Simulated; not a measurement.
## What strain does to SrC₂ (C2/c)

A 6-atom cell of SrC₂ (C2/c) from a materials database, relaxed with r2SCAN in a plane-wave code. It is monoclinic, C2/c (No. 15); conventional cell a = 7.040 Å, b = 4.455 Å, c = 7.721 Å, β = 107.3°, 19.26 Å³ an atom. Around Sr lie 8 C at 2.76–2.99 Å; around C lie 1 C at 1.25 Å and 4 Sr at 2.76–2.99 Å.

The axes x, y and z are those of this cell:
```
Sr C
1.0
     3.52019   -2.22730    0.01936
     3.52019    2.22730    0.01936
    -2.33869    0.00000    7.35798
Sr C
2 4
Direct
  0.17952 0.82048 0.75000
  0.82048 0.17952 0.25000
  0.42384 0.13230 0.55615
  0.86770 0.57616 0.94385
  0.13230 0.42384 0.05615
  0.57616 0.86770 0.44385
```

Unstrained: PBE gives an indirect gap of 2.197 eV, from Γ–C (0.58 of the way from Γ) to Y₂; the least direct gap is 2.501 eV at Y₂. With r2SCAN the valence top lies at Γ–C (0.58 of the way from Γ) and the conduction bottom at Y₂, 2.533 eV higher; the smallest vertical gap, at Y₂, is 2.853 eV. HSE06 gives an indirect gap of 3.477 eV, from Γ–C (0.58 of the way from Γ) to Y₂; the least direct gap is 3.824 eV at Y₂. Meshes: PBE 8×8×4, r2SCAN 8×8×4, HSE06 4×4×2. Strains are changes of length per length. After each strain the atoms were relaxed again with r2SCAN in this cell and within any symmetry left, so distortions that break it or need a larger cell weren't tested; points keep the names that they have in the unstrained zone. Spin-unpolarised throughout; all numbers are computed.

Changes of the least gap in eV (an overlap counts as a negative gap):
```json
{"strain": "isotropic -3.68 % on every length", "volume change (%)": "-10.6", "space group": "C2/c", "PBE": "-0.370", "r2SCAN": "-0.376", "HSE06": "-0.374", "energy rise, r2SCAN (meV/atom)": "41.1"}
{"strain": "isotropic -4.18 % on every length", "volume change (%)": "-12.0", "space group": "C2/c", "PBE": "-0.426", "r2SCAN": "-0.433", "HSE06": "-0.432", "energy rise, r2SCAN (meV/atom)": "54.0"}
{"strain": "uniaxial -2.83 % along x", "volume change (%)": "-2.8", "space group": "C2/c", "PBE": "-0.068", "r2SCAN": "-0.071", "HSE06": "-0.066", "energy rise, r2SCAN (meV/atom)": "3.9"}
```

Isotropic -3.68 % on every length. HSE06: the gap goes from 3.477 to 3.103 eV (-0.374 eV). Stress change with r2SCAN, compression positive: xx +6.24, yy +7.80, zz +7.31, xz +1.12 GPa.

Isotropic -4.18 % on every length. HSE06: the gap goes from 3.477 to 3.045 eV (-0.432 eV). Stress change with r2SCAN, compression positive: xx +7.32, yy +9.21, zz +8.61, xz +1.36 GPa.

Uniaxial -2.83 % along x, other directions held. HSE06: the gap goes from 3.477 to 3.412 eV (-0.066 eV). Stress change with r2SCAN, compression positive: xx +2.36, yy +0.96, zz +0.73, xz -0.09 GPa.

The runs are scalar-relativistic, without spin-orbit coupling.

Where an edge lies off the special points, it is a point of the mesh or the k point where a search put PBE's edge or least direct gap, reused for the other functionals, whose own edges may lie a little apart.

The meshes of the hybrids are coarse, so their gaps aren't converged to the digits shown.

Wall times with 6 atoms in the input: PBE single point (4 runs), 5 to 7.1 s each; r2SCAN single point (4 runs), 15 to 17 s each; HSE06 single point (4 runs), 50 to 58 s each. They ran on 4 threads of Arm Neoverse N1. Launch command: `dft run input.yaml --threads 4 --pin off --max-ram 4608MiB --backend cpu --events-out ev --progress --plain --runs-dir out`. The times give a sense of scale, and aren't a controlled comparison. The hosts were shared, and the program was a development build.
